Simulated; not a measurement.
# Nb2N: candidate structures, part 3 of 3

2 trial structures of Nb2N are relaxed, then compared.

DFT PBE, scalar-relativistic, plane waves, PAW.

**6. Relaxing cell and atoms (candidate B)**

Input file input.yaml:

```yaml
crystal:
  lattice:
    - [3.1574200603, 0.0, 0.0]
    - [-1.5787100301, 2.7344059826, 0.0]
    - [0.0, 0.0, 4.856693]
  atoms:
    - { symbol: Nb, position: [0.66666667, 0.33333333, 0.25242] }
    - { symbol: Nb, position: [0.33333333, 0.66666667, 0.74758] }
    - { symbol: "N", position: [0.0, 0.0, 0.5] }
basis:
  ecutwfc: 420
kpoints:
  mp_grid: { grid: [18, 18, 10] }
hamiltonian:
  xc: pbe
scf:
  occupations: { method: gaussian, width: 0.1 }
output:
  forces: true
  stress: true
  eigenvalues: true
  write_density: true
  write_potential: true
  elf: true
  volumetric_format: npy
relax:
  adjacent_minimum: "off"
  f_tol: 0.01
  max_steps: 80
  cell: { stress_tol: 0.05 }
```

Launch:

```
$ dft run input.yaml --threads 1 --pin off --max-ram 2560MiB --backend cpu --events-out ev --progress --plain --runs-dir out
```

Output:

```text
Warning: RAYON_NUM_THREADS=1 ignored (pool sized by the plan → 1); use --threads N
[... 9 set-up lines as earlier in the session ...]
Crystal: 3 atoms, lattice volume = 41.931 Å³
Basis set: ecut = 420 eV, 797 PW (Γ), exchange–correlation on 48×48×72 points (8 copies of the dense FFT grid, shifted against one another)
Bands: 20, of which v1, the nominal top of the filled ones, is band 16 counted from 1 (15 counted from 0)
[... 1 set-up line as earlier in the session ...]
Space group: P-3m1 (ITA 164), of the structure as read, at distance tolerance 3.5e-5 Å
k-points: 330 of 3240
[... 8 set-up lines as earlier in the session ...]
SCF iter   1: F=—  HF=-9491.008018 eV  |F-HF|=—  |Δ(HF+E_count)|=         —  Δρ=4.67e-3  dr2=4.65e-3  ethr=1.77e-3  ⟨swp⟩=5.1  Hψ=29147  notcnv=0
preconditioner: auto → Kerker (q_TF=auto, 2.594 Å⁻¹)  [metal: Δε(μ)=0.002 eV  Ē_g=7.369 eV  σ=0.100 eV  W_gap=0.01  n_scr=10 (ndim 8)  ℏωp=22.2 eV  f_vac=0.000  D(μ)=1.25/eV (n_scr^D=8)]
SCF iter   2: F=—  HF=-9491.007675 eV  |F-HF|=—  |Δ(HF+E_count)|=   3.44e-4  Δρ=2.71e-3  dr2=1.81e-3  ethr=1.50e-5  ⟨swp⟩=1.1  Hψ=9309  notcnv=0
SCF iter   3: F=—  HF=-9491.007814 eV  |F-HF|=—  |Δ(HF+E_count)|=   1.39e-4  Δρ=4.06e-4  dr2=5.93e-5  ethr=5.83e-6  ⟨swp⟩=2.4  Hψ=8948  notcnv=0
SCF iter   4: F=—  HF=-9491.007818 eV  |F-HF|=—  |Δ(HF+E_count)|=   4.21e-6  Δρ=9.95e-5  dr2=5.10e-6  ethr=1.91e-7  ⟨swp⟩=2.7  Hψ=8915  notcnv=0
SCF iter   5: F=—  HF=-9491.007817 eV  |F-HF|=—  |Δ(HF+E_count)|=   5.87e-7  Δρ=2.33e-5  dr2=2.81e-7  ethr=1.64e-8  ⟨swp⟩=2.1  Hψ=7919  notcnv=0
SCF iter   6: F=-9491.007817 eV  HF=-9491.007817 eV  |F-HF|=1.16e-8  |Δ(HF+E_count)|=   2.83e-8  Δρ=6.95e-6  dr2=2.49e-8  ethr=3.23e-10  ⟨swp⟩=8.0  Hψ=37753  notcnv=0
SCF 1 converged in 6 iterations: F = -9491.007817 eV  dr2 = 2.49e-8
relax step   1: F+E_penalty+E_count = -9491.00781716 eV  Δ(F+E_penalty+E_count) = +0.000e0 eV  max|allowed force component| = 2.235e-1 eV/Å  Δτ_max = 0.0000 Å  P = -3.375 GPa  Ω = 41.931 Å³  (6 SCF iters, dr2 threshold 1.00e-7 eV, accepted)
Crystal: 3 atoms, lattice volume = 40.755 Å³
[... 2 set-up lines as earlier in the session ...]
iter 1 solved again at ethr=1.53e-5 eV; its pass at ethr=3.10e-3 eV (dr2=4.74e-3 eV) is discarded
SCF iter   1: F=—  HF=-9491.008480 eV  |F-HF|=—  |Δ(HF+E_count)|=         —  Δρ=3.31e-3  dr2=4.75e-3  ethr=1.53e-5  ⟨swp⟩=1.0  Hψ=39392  notcnv=0
preconditioner: auto → Kerker (q_TF=auto, 2.607 Å⁻¹)  [metal: Δε(μ)=0.002 eV  Ē_g=7.529 eV  σ=0.100 eV  W_gap=0.01  n_scr=10 (ndim 8)  ℏωp=22.5 eV  f_vac=0.000  D(μ)=1.27/eV (n_scr^D=8)]
SCF iter   2: F=—  HF=-9491.007728 eV  |F-HF|=—  |Δ(HF+E_count)|=   7.52e-4  Δρ=1.68e-3  dr2=1.61e-3  ethr=1.53e-5  ⟨swp⟩=1.9  Hψ=7169  notcnv=0
SCF iter   3: F=—  HF=-9491.007403 eV  |F-HF|=—  |Δ(HF+E_count)|=   3.25e-4  Δρ=3.81e-4  dr2=1.46e-4  ethr=5.20e-6  ⟨swp⟩=2.0  Hψ=8703  notcnv=0
SCF iter   4: F=—  HF=-9491.007378 eV  |F-HF|=—  |Δ(HF+E_count)|=   2.53e-5  Δρ=6.75e-5  dr2=3.03e-6  ethr=4.71e-7  ⟨swp⟩=2.0  Hψ=8262  notcnv=0
iter 5 did not close the SCF: its close was put off for the readings that it lacked (scf_convergence_deferred on its scf_iter line)
SCF iter   5: F=-9491.007377 eV  HF=-9491.007378 eV  |F-HF|=5.85e-8  |Δ(HF+E_count)|=   5.37e-7  Δρ=1.68e-5  dr2=1.25e-7  ethr=9.78e-9  ⟨swp⟩=2.1  Hψ=8739  notcnv=0
SCF iter   6: F=-9491.007378 eV  HF=-9491.007378 eV  |F-HF|=2.19e-9  |Δ(HF+E_count)|=   1.33e-8  Δρ=3.36e-6  dr2=5.40e-9  ethr=4.05e-10  ⟨swp⟩=5.8  Hψ=37830  notcnv=0
SCF 2 converged in 6 iterations: F = -9491.007378 eV  dr2 = 5.40e-9
relax step   2: F+E_penalty+E_count = -9491.00737750 eV  Δ(F+E_penalty+E_count) = +4.397e-4 eV  max|allowed force component| = 1.601e-1 eV/Å  Δτ_max = 0.0073 Å  P = +3.489 GPa  Ω = 40.755 Å³  energy of the carried Pulay correction = +1.697e-3 eV  (6 SCF iters, dr2 threshold 3.00e-7 eV, rejected (line search))
Crystal: 3 atoms, lattice volume = 41.466 Å³
iter 1 solved again at ethr=9.20e-6 eV; its pass at ethr=3.10e-3 eV (dr2=2.85e-3 eV) is discarded
SCF iter   1: F=—  HF=-9491.015715 eV  |F-HF|=—  |Δ(HF+E_count)|=         —  Δρ=2.07e-3  dr2=2.84e-3  ethr=9.20e-6  ⟨swp⟩=1.0  Hψ=39653  notcnv=0
preconditioner: auto → Kerker (q_TF=auto, 2.599 Å⁻¹)  [metal: Δε(μ)=0.004 eV  Ē_g=7.446 eV  σ=0.100 eV  W_gap=0.02  n_scr=10 (ndim 8)  ℏωp=22.3 eV  f_vac=0.000  D(μ)=1.18/eV (n_scr^D=2)]
SCF iter   2: F=—  HF=-9491.015390 eV  |F-HF|=—  |Δ(HF+E_count)|=   3.25e-4  Δρ=1.28e-3  dr2=1.36e-3  ethr=9.18e-6  ⟨swp⟩=1.0  Hψ=6600  notcnv=0
SCF iter   3: F=—  HF=-9491.015102 eV  |F-HF|=—  |Δ(HF+E_count)|=   2.88e-4  Δρ=1.83e-4  dr2=2.41e-5  ethr=4.39e-6  ⟨swp⟩=2.1  Hψ=8741  notcnv=0
SCF iter   4: F=—  HF=-9491.015104 eV  |F-HF|=—  |Δ(HF+E_count)|=   1.95e-6  Δρ=5.83e-5  dr2=1.59e-6  ethr=7.77e-8  ⟨swp⟩=2.0  Hψ=7960  notcnv=0
SCF iter   5: F=—  HF=-9491.015104 eV  |F-HF|=—  |Δ(HF+E_count)|=   4.19e-7  Δρ=1.18e-5  dr2=6.29e-8  ethr=5.12e-9  ⟨swp⟩=2.0  Hψ=8232  notcnv=0
SCF iter   6: F=—  HF=-9491.015104 eV  |F-HF|=—  |Δ(HF+E_count)|=   5.60e-9  Δρ=2.35e-6  dr2=2.87e-9  ethr=2.03e-10  ⟨swp⟩=2.3  Hψ=9055  notcnv=0
SCF iter   7: F=—  HF=-9491.015104 eV  |F-HF|=—  |Δ(HF+E_count)|=  4.98e-10  Δρ=5.79e-7  dr2=1.90e-10  ethr=9.27e-12  ⟨swp⟩=2.1  Hψ=8516  notcnv=0
SCF iter   8: F=-9491.015104 eV  HF=-9491.015104 eV  |F-HF|=1.82e-12  |Δ(HF+E_count)|=  3.64e-11  Δρ=1.36e-7  dr2=6.37e-12  ethr=1.00e-12  ⟨swp⟩=5.2  Hψ=27969  notcnv=0
SCF 3 converged in 8 iterations: F = -9491.015104 eV  dr2 = 6.37e-12
relax step   3: F+E_penalty+E_count = -9491.01510448 eV  Δ(F+E_penalty+E_count) = -7.287e-3 eV  max|allowed force component| = 5.072e-2 eV/Å  Δτ_max = 0.0031 Å  P = -0.434 GPa  Ω = 41.466 Å³  energy of the carried Pulay correction = +6.653e-4 eV  (8 SCF iters, accepted)
Crystal: 3 atoms, lattice volume = 41.401 Å³
iter 1 solved again at ethr=2.45e-7 eV; its pass at ethr=3.10e-3 eV (dr2=7.58e-5 eV) is discarded
SCF iter   1: F=—  HF=-9491.015421 eV  |F-HF|=—  |Δ(HF+E_count)|=         —  Δρ=3.35e-4  dr2=7.30e-5  ethr=2.45e-7  ⟨swp⟩=2.0  Hψ=38494  notcnv=0
preconditioner: auto → Kerker (q_TF=auto, 2.600 Å⁻¹)  [metal: Δε(μ)=0.015 eV  Ē_g=7.458 eV  σ=0.100 eV  W_gap=0.08  n_scr=10 (ndim 8)  ℏωp=22.4 eV  f_vac=0.000  D(μ)=1.18/eV (n_scr^D=2)]
SCF iter   2: F=—  HF=-9491.015419 eV  |F-HF|=—  |Δ(HF+E_count)|=   2.35e-6  Δρ=1.42e-4  dr2=1.81e-5  ethr=2.35e-7  ⟨swp⟩=2.0  Hψ=7272  notcnv=0
SCF iter   3: F=—  HF=-9491.015415 eV  |F-HF|=—  |Δ(HF+E_count)|=   4.02e-6  Δρ=3.95e-5  dr2=2.08e-6  ethr=5.85e-8  ⟨swp⟩=2.0  Hψ=7959  notcnv=0
iter 4 did not close the SCF: its close was put off for the readings that it lacked (scf_convergence_deferred on its scf_iter line)
SCF iter   4: F=-9491.015414 eV  HF=-9491.015414 eV  |F-HF|=2.60e-8  |Δ(HF+E_count)|=   5.75e-7  Δρ=1.10e-5  dr2=4.32e-8  ethr=6.72e-9  ⟨swp⟩=2.0  Hψ=8462  notcnv=0
iter 5 did not close the SCF: its close was put off for the readings that it lacked (scf_convergence_deferred on its scf_iter line)
SCF iter   5: F=-9491.015414 eV  HF=-9491.015414 eV  |F-HF|=5.64e-10  |Δ(HF+E_count)|=   1.40e-8  Δρ=1.64e-6  dr2=1.12e-9  ethr=1.39e-10  ⟨swp⟩=2.0  Hψ=9087  notcnv=0
SCF iter   6: F=-9491.015414 eV  HF=-9491.015414 eV  |F-HF|=1.82e-11  |Δ(HF+E_count)|=  1.71e-10  Δρ=3.54e-7  dr2=5.05e-11  ethr=3.60e-12  ⟨swp⟩=4.6  Hψ=32377  notcnv=0
SCF 4 converged in 6 iterations: F = -9491.015414 eV  dr2 = 5.05e-11
relax step   4: F+E_penalty+E_count = -9491.01541412 eV  Δ(F+E_penalty+E_count) = -3.096e-4 eV  max|allowed force component| = 2.361e-2 eV/Å  Δτ_max = 0.0009 Å  P = +0.019 GPa  Ω = 41.401 Å³  energy of the carried Pulay correction = +7.588e-4 eV  (6 SCF iters, dr2 threshold 3.00e-7 eV, accepted)
Crystal: 3 atoms, lattice volume = 41.417 Å³
iter 1 solved again at ethr=1.99e-7 eV; its pass at ethr=3.10e-3 eV (dr2=6.18e-5 eV) is discarded
SCF iter   1: F=—  HF=-9491.015444 eV  |F-HF|=—  |Δ(HF+E_count)|=         —  Δρ=2.49e-4  dr2=6.20e-5  ethr=1.99e-7  ⟨swp⟩=2.0  Hψ=38521  notcnv=0
preconditioner: auto → Kerker (q_TF=auto, 2.600 Å⁻¹)  [metal: Δε(μ)=0.010 eV  Ē_g=7.457 eV  σ=0.100 eV  W_gap=0.06  n_scr=10 (ndim 8)  ℏωp=22.3 eV  f_vac=0.000  D(μ)=1.17/eV (n_scr^D=2)]
SCF iter   2: F=—  HF=-9491.015445 eV  |F-HF|=—  |Δ(HF+E_count)|=   6.53e-7  Δρ=1.42e-4  dr2=2.32e-5  ethr=1.99e-7  ⟨swp⟩=1.0  Hψ=6602  notcnv=0
SCF iter   3: F=—  HF=-9491.015438 eV  |F-HF|=—  |Δ(HF+E_count)|=   6.99e-6  Δρ=4.06e-5  dr2=2.17e-6  ethr=7.50e-8  ⟨swp⟩=2.0  Hψ=7778  notcnv=0
SCF iter   4: F=—  HF=-9491.015437 eV  |F-HF|=—  |Δ(HF+E_count)|=   5.83e-7  Δρ=1.22e-5  dr2=7.91e-8  ethr=7.00e-9  ⟨swp⟩=2.0  Hψ=8454  notcnv=0
iter 5 did not close the SCF: its close was put off for the readings that it lacked (scf_convergence_deferred on its scf_iter line)
SCF iter   5: F=-9491.015437 eV  HF=-9491.015437 eV  |F-HF|=4.40e-9  |Δ(HF+E_count)|=   1.97e-8  Δρ=3.20e-6  dr2=6.89e-9  ethr=2.55e-10  ⟨swp⟩=2.0  Hψ=9091  notcnv=0
SCF iter   6: F=-9491.015437 eV  HF=-9491.015437 eV  |F-HF|=9.28e-11  |Δ(HF+E_count)|=   1.45e-9  Δρ=7.05e-7  dr2=2.20e-10  ethr=2.22e-11  ⟨swp⟩=4.3  Hψ=33767  notcnv=0
SCF 5 converged in 6 iterations: F = -9491.015437 eV  dr2 = 2.20e-10
relax step   5: F+E_penalty+E_count = -9491.01543729 eV  Δ(F+E_penalty+E_count) = -2.317e-5 eV  max|allowed force component| = 4.370e-4 eV/Å  Δτ_max = 0.0013 Å  P = +0.004 GPa  Ω = 41.417 Å³  energy of the carried Pulay correction = +7.363e-4 eV  (6 SCF iters, dr2 threshold 3.48e-8 eV, accepted)
[... 1 set-up line as earlier in the session ...]
iter 1 solved again at ethr=5.30e-8 eV; its pass at ethr=3.10e-3 eV (dr2=1.64e-5 eV) is discarded
SCF iter   1: F=—  HF=-9491.014757 eV  |F-HF|=—  |Δ(HF+E_count)|=         —  Δρ=4.78e-5  dr2=1.54e-7  ethr=5.30e-8  ⟨swp⟩=3.1  Hψ=47630  notcnv=0
preconditioner: auto → Kerker (q_TF=auto, 2.600 Å⁻¹)  [metal: Δε(μ)=0.010 eV  Ē_g=7.456 eV  σ=0.100 eV  W_gap=0.05  n_scr=10 (ndim 8)  ℏωp=22.3 eV  f_vac=0.000  D(μ)=1.17/eV (n_scr^D=2)]
SCF iter   2: F=—  HF=-9491.014765 eV  |F-HF|=—  |Δ(HF+E_count)|=   7.98e-6  Δρ=2.43e-5  dr2=2.96e-8  ethr=4.97e-10  ⟨swp⟩=2.0  Hψ=8535  notcnv=0
SCF iter   3: F=—  HF=-9491.014765 eV  |F-HF|=—  |Δ(HF+E_count)|=   6.86e-8  Δρ=3.98e-6  dr2=1.37e-9  ethr=9.54e-11  ⟨swp⟩=2.7  Hψ=11477  notcnv=0
iter 4 did not close the SCF: its close was put off for the readings that it lacked (scf_convergence_deferred on its scf_iter line)
SCF iter   4: F=-9491.014765 eV  HF=-9491.014765 eV  |F-HF|=5.46e-12  |Δ(HF+E_count)|=   1.82e-9  Δρ=1.78e-7  dr2=1.37e-11  ethr=4.41e-12  ⟨swp⟩=2.0  Hψ=7995  notcnv=0
iter 5 did not close the SCF: its close was put off for the readings that it lacked (scf_convergence_deferred on its scf_iter line)
SCF iter   5: F=-9491.014765 eV  HF=-9491.014765 eV  |F-HF|=0.00e0  |Δ(HF+E_count)|=  1.82e-12  Δρ=3.82e-8  dr2=1.28e-12  ethr=1.00e-12  ⟨swp⟩=1.0  Hψ=6600  notcnv=0
iter 6 did not close the SCF: its close was put off for the readings that it lacked (scf_convergence_deferred on its scf_iter line)
SCF iter   6: F=-9491.014765 eV  HF=-9491.014765 eV  |F-HF|=5.46e-12  |Δ(HF+E_count)|=    0.00e0  Δρ=1.03e-8  dr2=7.48e-14  ethr=1.00e-12  ⟨swp⟩=1.0  Hψ=6600  notcnv=0
iter 7 did not close the SCF: its close was put off for the readings that it lacked (scf_convergence_deferred on its scf_iter line)
SCF iter   7: F=-9491.014765 eV  HF=-9491.014765 eV  |F-HF|=5.46e-12  |Δ(HF+E_count)|=  3.64e-12  Δρ=2.62e-9  dr2=2.26e-15  ethr=1.00e-12  ⟨swp⟩=1.0  Hψ=6600  notcnv=0
SCF iter   8: F=-9491.014765 eV  HF=-9491.014765 eV  |F-HF|=5.46e-12  |Δ(HF+E_count)|=  1.82e-12  Δρ=6.46e-10  dr2=1.62e-16  ethr=1.00e-12  ⟨swp⟩=2.0  Hψ=17209  notcnv=0
SCF 6 converged in 8 iterations: F = -9491.014765 eV  dr2 = 1.62e-16
relax step   6: F+E_penalty+E_count = -9491.01476472 eV  Δ(F+E_penalty+E_count) = +6.726e-4 eV  max|allowed force component| = 4.171e-4 eV/Å  Δτ_max = 0.0000 Å  P = -0.019 GPa  Ω = 41.417 Å³  stress off target by 2.27e-2 GPa  SCF on the basis re-selected at this cell (its energy is not comparable with the rows above)  (8 SCF iters)
basis re-selected at this cell: Δ(F+E_penalty+E_count) = +6.726e-4 eV, ΔP = -0.023 GPa vs the last step (what re-selecting the basis moved, of the pressure what is left beyond the Pulay correction that the steps carried, after the strain that the cell walked since its last selection, with what the two solves' SCF thresholds leave and, on support functions, any second-order correction that the steps lacked; it is no measure of the basis error at this ecutwfc). This SCF's stress stands 2.27e-2 GPa from its target on what of the cell is left free (relax.cell.stress_tol is 5.00e-2 GPa) and its largest allowed force component is 4.17e-4 eV/Å (relax.f_tol is 1.00e-2 eV/Å): within both
SCF converged after 8 iterations
Free energy (F): -9491.014765 eV
Harris-Foulkes:  -9491.014765 eV  (|F-HF|=5.46e-12)
Internal energy: -9491.008902 eV  (E = F + TS)
E sigma→0 (E₀):  -9491.011833 eV
Entropy (-TS):   -0.005863 eV (-1.954 meV/atom)
Fermi energy:    18.131796 eV
--- Per-component energies (eV) ---
  E_band       = -120.231288
  E_kinetic    = 919.814775
  E_local      = -1589.685714  (includes V_loc(G=0)·N_el)
  E_nonlocal   = 281.998152
  E_hartree    = 501.858687
  E_xc         = -412.062737
  E_vxc        = -503.579931  (∫ρ·V_xc dr)
  E_paw        = -6272.849469  (= ΣΔE_a)
  E_vpaw       = -232.496056  (= ΣTr[D̂ρ^β])
  E_aug_tail   = 0.000112  (compensation charges beyond the density's cutoff)
  E_ewald      = -2920.082708
  E_smearing   = -0.005863  (= −TS)
  E_closure    = -0.000000  (closes the sum)
  Σ components = -9491.014765   (vs F -9491.014765, Δ=0.00e0)
--- Forces (eV/Å), atoms counted from 1 ---
  atom   1  Nb     0.00000000    -0.00000000     0.00041711
  atom   2  Nb    -0.00000000     0.00000000    -0.00041711
  atom   3  N     -0.00000000     0.00000000     0.00000000
  max |Σ_I F_I| component: 5.55e-17 eV/Å
--- Stress (GPa, compression-positive) ---
       -0.016423      -0.000000       0.000000
        0.000000      -0.016423      -0.000000
        0.000000      -0.000000      -0.022680
  P = ⅓ Tr σ = -0.0185 GPa (-0.185 kbar)
--- Band table (eV; the first three rows and the last of 330) ---
  k-point 0: bands = ["-37.3819", "-37.2066", "-14.0023", "-13.1726", "-13.1726", "-13.0290", "-13.0290", "-12.8663", "1.8295", "10.7943", "12.3086", "12.3086", "14.8461", "17.7106", "17.7947", "17.7947", "18.2400", "18.2400", "18.8213", "19.3532"]
  k-point 1: bands = ["-37.3779", "-37.2108", "-13.9780", "-13.1691", "-13.1691", "-13.0326", "-13.0326", "-12.8947", "1.8441", "10.7701", "12.2931", "12.2931", "14.9280", "17.5456", "17.6836", "17.6836", "18.3448", "18.3448", "19.0060", "19.5005"]
  k-point 2: bands = ["-37.3662", "-37.2228", "-13.9075", "-13.1590", "-13.1590", "-13.0427", "-13.0427", "-12.9759", "1.8824", "10.7076", "12.2538", "12.2538", "15.1587", "17.2295", "17.4534", "17.4534", "18.6461", "18.6461", "19.3643", "19.8255"]
  k-point 329: bands = ["-37.2097", "-37.2097", "-13.7589", "-13.7589", "-13.6868", "-13.5104", "-13.0535", "-13.0535", "2.2857", "11.4356", "11.4356", "12.4309", "16.2956", "16.7533", "16.7533", "18.4235", "18.6226", "18.6226", "21.8042", "21.8042"]
--- Relaxed structure (5 steps of the walk, 4 accepted, 1 SCFs on fresh bases) ---
  F+E_penalty+E_count = -9491.01476472 eV   max|allowed force component| = 4.171e-4 eV/Å   (the final SCF, on the basis selected at the relaxed cell)
  cell:  # Å, volume = 41.4170 Å³
    - [3.141709596264041, -2.8723884550373747e-11, -1.4837571102619941e-18]
    - [-1.5708547981071448, 2.720800321692374, -7.835164496253372e-30]
    - [-2.282291438445352e-18, -1.317681576341692e-18, 4.845252722751804]
  atoms:
    - { symbol: Nb, position: [0.6666666666666666, 0.3333333333333333, 0.2535212659917154] }
    - { symbol: Nb, position: [0.33333333333333326, 0.6666666666666666, 0.7464787340082846] }
    - { symbol: N, position: [0.0, 4.81482486096809e-35, 0.5] }
```

It took 94 s on 1 thread of Arm Neoverse V2, shared host; peak memory 0.53 GiB.

The steps of the relaxation:

| step | E - E(step 1) (eV/cell) | largest force component (eV/Å) | pressure (GPa) | volume (Å³) |
| --- | --- | --- | --- | --- |
| 1 | 0.0000 | 0.2235 | -3.37 | 41.93 |
| 2 | 0.0004 | 0.1601 | 3.49 | 40.76 |
| 3 | -0.0073 | 0.0507 | -0.43 | 41.47 |
| 4 | -0.0076 | 0.0236 | 0.02 | 41.40 |
| 5 | -0.0076 | 0.0004 | 0.00 | 41.42 |
| 6 | -0.0069 | 0.0004 | -0.02 | 41.42 |

Step 1 is the start. Step 6 repeats the geometry before it on a plane-wave basis chosen anew for that cell, so its energy need not be comparable with the rows above. Step 2 was tried and not accepted.

|  | before | after | change |
| --- | --- | --- | --- |
| a (Å) | 3.157 | 3.142 | -0.5 % |
| b (Å) | 3.157 | 3.142 | -0.5 % |
| c (Å) | 4.857 | 4.845 | -0.2 % |
| volume (Å³/atom) | 13.98 | 13.81 | -1.2 % |
| shortest distance (Å) | 2.184 | 2.172 | -0.6 % |
| space group (0.01 Å) | P-3m1 | P-3m1 | same |

The run keeps the 12 symmetry operations of the start, so it could not have lowered the symmetry.

Density in a lattice plane of the grid's cell (edges 3.14 and 4.85 Å, at 0.000 of the third edge), which holds N.

Values in e/Å³, 12 rows by 8 columns:
```
0.14 0.15 0.19 0.26 0.30 0.26 0.19 0.15
0.16 0.17 0.23 0.43 0.59 0.43 0.23 0.17
0.26 0.25 0.30 0.61 0.90 0.60 0.30 0.25
0.82 0.62 0.40 0.47 0.63 0.47 0.40 0.62
2.81 1.86 0.65 0.34 0.32 0.34 0.65 1.86
3.56 2.89 0.85 0.33 0.25 0.33 0.85 2.89
2.81 1.86 0.65 0.34 0.32 0.34 0.65 1.86
0.82 0.62 0.40 0.47 0.63 0.47 0.40 0.62
0.26 0.25 0.30 0.60 0.90 0.61 0.30 0.25
0.16 0.17 0.23 0.43 0.59 0.43 0.23 0.17
0.14 0.15 0.19 0.26 0.30 0.26 0.19 0.15
0.13 0.14 0.18 0.22 0.24 0.22 0.18 0.14
```
Columns run along the first of these edges and rows up along the second, over one cell in 8 and 12 even steps from the bottom left corner. Atoms in the plane (fractional): N at (1.00, 0.50).

ELF in the same plane.

Ten even steps from '0' (0.05) to '9' (0.80):
```
4444433222334444
4333221111222333
3221111222111122
2211112343211112
4321113454311123
7653112343211356
9986311222113689
9999621111126999
3589852111258985
0279963212369972
3589852111258985
9999621111126999
9986311222113689
7653112343211356
4321113454311123
2211112343211112
3221111222111122
4333222111122333
4444433222334444
5555444333444555
```
Columns run along the first of these edges and rows up along the second, over one cell in 16 and 20 even steps from the bottom left corner. Atoms in the plane (fractional): N at (1.00, 0.50).

Both are smooth fields of the valence electrons: close to the nuclei they are not physical.

Outside the cores ELF peaks at 0.80 in the shell around N, 0.7 Å from N; 0.73 between the atoms, 1.8 Å from Nb.

**7. Variant: xc revpbe, scf.algorithm density_mixing**

Input file input.yaml:

```yaml
crystal:
  lattice:
    - [3.1417095963, 0.0, 0.0]
    - [-1.5708547981, 2.7208003217, 0.0]
    - [0.0, 0.0, 4.8452527228]
  atoms:
    - { symbol: Nb, position: [0.6666666667, 0.3333333333, 0.253521266] }
    - { symbol: Nb, position: [0.3333333333, 0.6666666667, 0.746478734] }
    - { symbol: "N", position: [0.0, 0.0, 0.5] }
basis:
  ecutwfc: 420
kpoints:
  mp_grid: { grid: [18, 18, 10] }
hamiltonian:
  xc: revpbe
scf:
  occupations: { method: gaussian, width: 0.1 }
  algorithm: density_mixing
output:
  forces: true
  eigenvalues: true
  stress: true
```

Launch:

```
$ dft run input.yaml --threads 1 --pin off --max-ram 2560MiB --backend cpu --events-out ev --progress --plain --runs-dir out
```

Output, cut to the lines that bear on the results:

```text
Warning: RAYON_NUM_THREADS=1 ignored (pool sized by the plan → 1); use --threads N
[...]
[... 3 set-up lines as earlier in the session ...]
Functional definition: revPBE
[...]
Crystal: 3 atoms, lattice volume = 41.417 Å³
[...]
--- Stress (GPa, compression-positive) ---
        2.447803      -0.000000      -0.000000
        0.000000       2.447803      -0.000000
       -0.000000      -0.000000       2.419904
  P = ⅓ Tr σ = 2.4385 GPa (24.385 kbar)
--- Band table (eV; the first three rows and the last of 330) ---
  k-point 0: bands = ["-37.3382", "-37.1632", "-13.9571", "-13.1294", "-13.1294", "-12.9862", "-12.9862", "-12.8229", "1.8361", "10.8601", "12.3704", "12.3704", "14.9000", "17.7754", "17.8611", "17.8611", "18.3027", "18.3027", "18.8847", "19.4181"]
[...]
```

Run time: 11 s. Hardware: 1 thread of Arm Neoverse V2, shared host; peak memory 0.47 GiB.

```csv
run,ending,energy change,pressure (GPa),gap (eV),force (eV/Å),cycles,time
step 6,converged,-,0.0,0.00,0.00,-,94 s
variant,converged,not comparable,2.4,0.00,0.08,6,11 s
```

A change of functional puts the total energy on another scale; the pressure goes from 0.0 to 2.4 GPa and the largest force goes from 0.00 to 0.08 eV/Å. At this fixed cell a higher pressure means that this functional prefers a larger volume than the reference.

**8. Results**

This closing draws on all 3 parts.

Formation energies count from the elements, computed with the same settings in runs not shown here.

| candidate | start | space group at the end | atoms | volume (Å³/atom) | energy above the lowest (meV/atom) | gap on the mesh (eV) | formation energy (eV/atom) |
| --- | --- | --- | --- | --- | --- | --- | --- |
| A | structure listed in a database for this formula (P-31m, No. 162) | P-31m | 9 | 13.56 | 0.0 | 0.00 | -0.932 |
| B | structure listed in a database for this formula (P-3m1, No. 164) | P-3m1 | 3 | 13.81 | 121.9 | 0.00 | -0.810 |

What this shows: The lowest is A, in P-31m; B follows 122 meV/atom higher. Other structures, not tried here, may lie lower. With -0.93 eV/atom the lowest lies under the elements, which doesn't yet make it stable against other compounds of them. The final runs have no spin polarisation, so no magnetic state was tried and one may lie lower.
